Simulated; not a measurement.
The system is CrWN2.

```xyz
4
Lattice="1.4285 0.8247 5.3295 -1.4285 0.8247 5.3295 0.0000 -1.6494 5.3295" Properties=species:S:1:pos:R:3 pbc="T T T"
W     0.0000    0.0000    0.0258
Cr    0.0000    0.0000    2.6846
N     0.0000    0.0000   12.0336
N     0.0000    0.0000    9.3222
```

The cell comes from a database or a generator and needn't be the stable form of this composition.

Base run:

```yaml
Program: an electronic-structure code
Functional: PBEsol
Potentials_or_basis: built-in PAW
Cutoff: "420 eV (not typed: the program's choice for these potentials)"
k_mesh: 9 × 9 × 9
Occupations: fermi-dirac, width 0.05 eV
Spin: collinear spin, ferromagnetic start
Starting_moments: "[0.0, 1.5, 0.0, 0.0] μB"
Fixed_moment: 1.5 μB
```

Its results: pressure -9.3 GPa; site moments W +0.02; Cr +1.27; N -0.01, +0.01 μB; largest force 0.304 eV/Å.

Q: After a change of settings the same cell gave: pressure -5.2 GPa; site moments W +0.05; Cr +1.80; N -0.00, +0.01 μB; largest force 0.397 eV/Å. Which change was it?
A. fixed moment from 1.5 μB to 3.8 μB; moments at the start from [0.0, 1.5, 0.0, 0.0] to [0.0, 3.8, 0.0, 0.0]
B. fixed moment from 1.5 μB to 0.8 μB; moments at the start from [0.0, 1.5, 0.0, 0.0] to [0.0, 0.8, 0.0, 0.0]
C. fixed moment from 1.5 μB to 6 μB; moments at the start from [0.0, 1.5, 0.0, 0.0] to [0.0, 6.0, 0.0, 0.0]
D. fixed moment from 1.5 μB to 2.2 μB; moments at the start from [0.0, 1.5, 0.0, 0.0] to [0.0, 2.2, 0.0, 0.0]

A: D.

Caveats: the total moment is fixed, so each spin has its own Fermi level; a cell with one magnetic atom can't hold antiferromagnetic order, which such compounds often take; the PAW data sets come from PBE, with cores solved anew for the run's functional, which leaves a small shift of forces and pressure; the thresholds are loose for stress.

Cost: 7 timed runs behind this (PBEsol single point; inputs of 4 atoms) needed 4.8 to 8.1 s of wall time each (median 6.2 s), on 2 threads of Intel Xeon 6975P-C (Granite Rapids). Launch command: `dft run input.yaml --threads 2 --pin off --max-ram 5632MiB --backend cpu --events-out ev --progress --plain --runs-dir out`. The hosts were shared, so the times are rough. The program was a development build.
